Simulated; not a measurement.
Input and command of a calculation (plane waves; scalar-relativistic PAW potentials unless the input names others):

```yaml
crystal:
  lattice:
    - [4.1066867692, 0.0, 0.0]
    - [0.0, 4.1066867692, 0.0]
    - [0.0, 0.0, 4.1066867692]
  atoms:
    - { symbol: Sr, position: [0.5, 0.5, 0.5] }
    - { symbol: Sn, position: [0.0, 0.0, 0.0] }
    - { symbol: O, position: [0.5, 0.0, 0.0] }
    - { symbol: O, position: [0.0, 0.5, 0.0] }
    - { symbol: O, position: [0.0, 0.0, 0.5] }
basis:
  ecutwfc: 420
kpoints:
  mp_grid: { grid: [1, 1, 1] }
hamiltonian:
  xc: pbe
scf:
  occupations: { method: gaussian, width: 0.02 }
  max_iter: 60
output:
  forces: true
  eigenvalues: true
  stress: true
```

```bash
dft run input.yaml --threads 1 --pin off --max-ram 2560MiB --backend cpu --events-out ev --progress --plain --runs-dir out
```

Abridged log:
```
Pseudopotentials: kind: paw
Pseudopotential: Sr, paw, valence charge 10, recommended cutoff 420 eV (normal)
Pseudopotential: Sn, paw, valence charge 14, recommended cutoff 420 eV (normal)
Pseudopotential: O, paw, valence charge 6, recommended cutoff 420 eV (normal)
Functional definition: PBE
Crystal: 5 atoms, lattice volume = 69.259 Å³
Basis set: ecut = 420 eV, 1357 PW (Γ), exchange–correlation on 60×60×60 points (8 copies of the dense FFT grid, shifted against one another)
Bands: 26, of which v1, the nominal top of the filled ones, is band 21 counted from 1 (20 counted from 0)
Symmetry: 48 space group operations
Space group: Pm-3m (ITA 221), of the structure as read, at distance tolerance 4.1e-5 Å
k-points: 1
Initial density: superposition of atomic densities (neutral atoms: chi_scale 0, normalization atom), corrected by the library's trained network
Initial wavefunctions: pseudopotential atomic-orbital guess
Functional: x = pbe(κ = 0.804, μ = 0.21951497), c = pbe(β = 0.06672455)
SCF iter   1: F=—  HF=-11269.694938 eV  |F-HF|=—  |Δ(HF+E_count)|=         —  Δρ=4.26e-2  dr2=1.37e0  ethr=1.77e-3  ⟨swp⟩=7.0  Hψ=142  notcnv=0
SCF iter   2: F=—  HF=-11269.290461 eV  |F-HF|=—  |Δ(HF+E_count)|=   4.04e-1  Δρ=1.90e-2  dr2=1.64e-1  ethr=1.77e-3  ⟨swp⟩=3.0  Hψ=51  notcnv=0  defer=1
SCF iter   3: F=—  HF=-11269.288763 eV  |F-HF|=—  |Δ(HF+E_count)|=   1.70e-3  Δρ=8.80e-3  dr2=5.62e-2  ethr=3.91e-4  ⟨swp⟩=3.0  Hψ=31  notcnv=0  defer=1
SCF iter   4: F=—  HF=-11269.280630 eV  |F-HF|=—  |Δ(HF+E_count)|=   8.13e-3  Δρ=1.72e-3  dr2=3.48e-3  ethr=1.34e-4  ⟨swp⟩=4.0  Hψ=45  notcnv=0  defer=1
SCF iter   5: F=—  HF=-11269.279604 eV  |F-HF|=—  |Δ(HF+E_count)|=   1.03e-3  Δρ=4.54e-4  dr2=2.40e-4  ethr=8.28e-6  ⟨swp⟩=3.0  Hψ=45  notcnv=0
automatic band count: iteration 5 solves 25 bands in place of 26: the levels show a gap, and the empty bands left out lie too high to hold charge; the band table lists the bands solved (type scf.n_extra_bands for more)
SCF iter   6: F=—  HF=-11269.279504 eV  |F-HF|=—  |Δ(HF+E_count)|=   1.01e-4  Δρ=9.54e-5  dr2=3.56e-6  ethr=5.71e-7  ⟨swp⟩=2.0  Hψ=47  notcnv=0
SCF iter   7: F=—  HF=-11269.279046 eV  |F-HF|=—  |Δ(HF+E_count)|=   4.58e-4  Δρ=1.68e-5  dr2=1.11e-7  ethr=8.47e-9  ⟨swp⟩=2.0  Hψ=46  notcnv=0
SCF iter   8: F=-11269.279046 eV  HF=-11269.279046 eV  |F-HF|=2.38e-10  |Δ(HF+E_count)|=   6.40e-8  Δρ=2.97e-6  dr2=4.19e-9  ethr=2.38e-10  ⟨swp⟩=6.0  Hψ=122  notcnv=0
SCF 1 converged in 8 iterations: F = -11269.279046 eV  dr2 = 4.19e-9
SCF converged after 8 iterations
Free energy (F): -11269.279046 eV
Harris-Foulkes:  -11269.279046 eV  (|F-HF|=2.38e-10)
Internal energy: -11269.279046 eV  (E = F + TS)
E sigma→0 (E₀):  -11269.279046 eV
Fermi energy:    9.895178 eV
--- Forces (eV/Å), atoms counted from 1 ---
  atom   1  Sr     0.00000000     0.00000000     0.00000000
  atom   2  Sn     0.00000000     0.00000000     0.00000000
  atom   3  O      0.00000000     0.00000000     0.00000000
  atom   4  O      0.00000000     0.00000000     0.00000000
  atom   5  O      0.00000000     0.00000000     0.00000000
--- Stress (GPa, compression-positive) ---
       -4.940818       0.000000       0.000000
        0.000000      -4.940818       0.000000
        0.000000       0.000000      -4.940818
  P = ⅓ Tr σ = -4.9408 GPa (-49.408 kbar)
```

**Question.** What should be changed?

**Answer.** The fault is one k-point for a small cell (kpoints.mp_grid.grid: [8, 8, 8] → [1, 1, 1], the first being the value of the sound run). Setting it back cures it. The run converged all the same, with an energy at zero smearing 960 meV/atom above the reference's, pressure -4.94 GPa, largest force 0.000 eV/Å, gap on the mesh 1.32 eV, so convergence alone doesn't show that an input is right. A reference run from the same start on usual settings converged with pressure 0.01 GPa, largest force 0.000 eV/Å, gap on the mesh 1.02 eV.

Time: 1.3 s on 1 thread of Intel(R) Xeon(R) Platinum 8259CL CPU @ 2.50GHz (Skylake/Cascade Lake), with other jobs on the host, peak memory 0.34 GiB.